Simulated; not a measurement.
Band structure of Tm

```xyz
1
Lattice="-1.9705 1.9705 1.9705 1.9705 -1.9705 1.9705 1.9705 1.9705 -1.9705" Properties=species:S:1:pos:R:3 pbc="T T T"
Tm    0.0000    0.0000    0.0000
```

The conventional cell has a = 3.941 Å, b = 3.941 Å, c = 3.941 Å, α = 90.00°, β = 90.00°, γ = 90.00°. Tm (atom 1) has 8 Tm at 3.41 Å as nearest neighbours.

The cell is the one relaxed in the Materials Project (mp-10661), not relaxed further here; entries there can be hypothetical.

Spin polarisation is left out, and whether a magnetic state lies lower isn't shown here. Semilocal functionals without U also describe localised f shells poorly.

No spin–orbit coupling, which matters for the heavy atoms here.

Theory: DFT, r2SCAN, all-electron LAPW, scalar-relativistic.

Sampling and basis: a Γ-centred 12×12×12 k mesh, Fermi–Dirac smearing of 0.08 eV, basis error target 0.5 meV/atom, no spin polarisation.

Points in fractions of the reciprocal vectors of this cell: Γ (0, 0, 0), H (0.5, -0.5, 0.5), N (0, 0, 0.5), P (0.25, 0.25, 0.25). The path joins them by straight lines in the order Γ–H–N–Γ–P–H–P–N; legs that retrace an earlier one aren't tabulated. Energies are in eV from the Fermi level.

(1) Metal or insulator at this level of theory?

(2) Tabulate bands 12 to 19, counted from the lowest band of the run, along the path.

Results:

(1) No gap opens: metallic or semimetallic.

(2) 
| k (1/Å) | point | band 12 | band 13 | band 14 | band 15 | band 16 | band 17 | band 18 | band 19 |
| --- | --- | --- | --- | --- | --- | --- | --- | --- | --- |
| 0.00 | Γ | -0.36 | -0.36 | -0.36 | -0.25 | -0.25 | -0.25 | 3.47 | 3.47 |
| 0.40 |  | -0.40 | -0.37 | -0.37 | -0.27 | -0.22 | -0.22 | 3.23 | 3.23 |
| 0.80 |  | -0.46 | -0.42 | -0.42 | -0.35 | -0.13 | -0.13 | 1.58 | 3.38 |
| 1.20 |  | -0.62 | -0.49 | -0.46 | -0.46 | -0.06 | -0.06 | 0.20 | 4.73 |
| 1.59 | H | -0.73 | -0.47 | -0.47 | -0.47 | -0.04 | -0.04 | -0.04 | 6.92 |
| 1.88 |  | -0.72 | -0.48 | -0.47 | -0.45 | -0.05 | -0.02 | 0.01 | 4.74 |
| 2.16 |  | -0.52 | -0.50 | -0.44 | -0.25 | -0.07 | 0.04 | 0.22 | 3.27 |
| 2.44 |  | -0.49 | -0.46 | -0.40 | -0.16 | -0.13 | -0.09 | 0.91 | 1.95 |
| 2.72 | N | -0.48 | -0.45 | -0.36 | -0.16 | -0.15 | -0.09 | 1.29 | 1.46 |
| 3.00 |  | -0.45 | -0.44 | -0.36 | -0.21 | -0.18 | -0.13 | 1.36 | 1.70 |
| 3.29 |  | -0.41 | -0.40 | -0.36 | -0.25 | -0.21 | -0.20 | 2.13 | 2.34 |
| 3.57 |  | -0.37 | -0.37 | -0.36 | -0.26 | -0.25 | -0.24 | 3.09 | 3.18 |
| 3.85 | Γ | -0.36 | -0.36 | -0.36 | -0.25 | -0.25 | -0.25 | 3.47 | 3.47 |
| 4.19 |  | -0.38 | -0.37 | -0.37 | -0.25 | -0.25 | -0.24 | 2.90 | 2.90 |
| 4.54 |  | -0.41 | -0.41 | -0.40 | -0.21 | -0.21 | -0.19 | 1.67 | 1.67 |
| 4.88 |  | -0.44 | -0.44 | -0.34 | -0.14 | -0.13 | -0.13 | 0.86 | 0.86 |
| 5.23 | P | -0.45 | -0.45 | -0.10 | -0.10 | -0.10 | 0.65 | 0.65 | 0.65 |
| 5.57 |  | -0.46 | -0.46 | -0.14 | -0.14 | -0.07 | 0.30 | 0.63 | 0.63 |
| 5.92 |  | -0.49 | -0.49 | -0.24 | -0.24 | -0.06 | 0.36 | 0.36 | 1.06 |
| 6.27 |  | -0.68 | -0.49 | -0.44 | -0.44 | -0.05 | 0.02 | 0.02 | 3.66 |
| 6.61 | H | -0.73 | -0.47 | -0.47 | -0.47 | -0.04 | -0.04 | -0.04 | 6.92 |
| 7.99 | P | -0.45 | -0.45 | -0.10 | -0.10 | -0.10 | 0.65 | 0.65 | 0.65 |
| 8.19 |  | -0.45 | -0.45 | -0.13 | -0.10 | -0.10 | 0.20 | 0.73 | 0.77 |
| 8.39 |  | -0.47 | -0.45 | -0.34 | -0.15 | -0.12 | -0.10 | 0.95 | 1.04 |
| 8.59 |  | -0.47 | -0.45 | -0.37 | -0.16 | -0.14 | -0.10 | 1.19 | 1.33 |
| 8.79 | N | -0.48 | -0.45 | -0.36 | -0.16 | -0.15 | -0.09 | 1.29 | 1.46 |

Run time: the run behind this took 11 s on one thread (processor not recorded). The program was a development build.
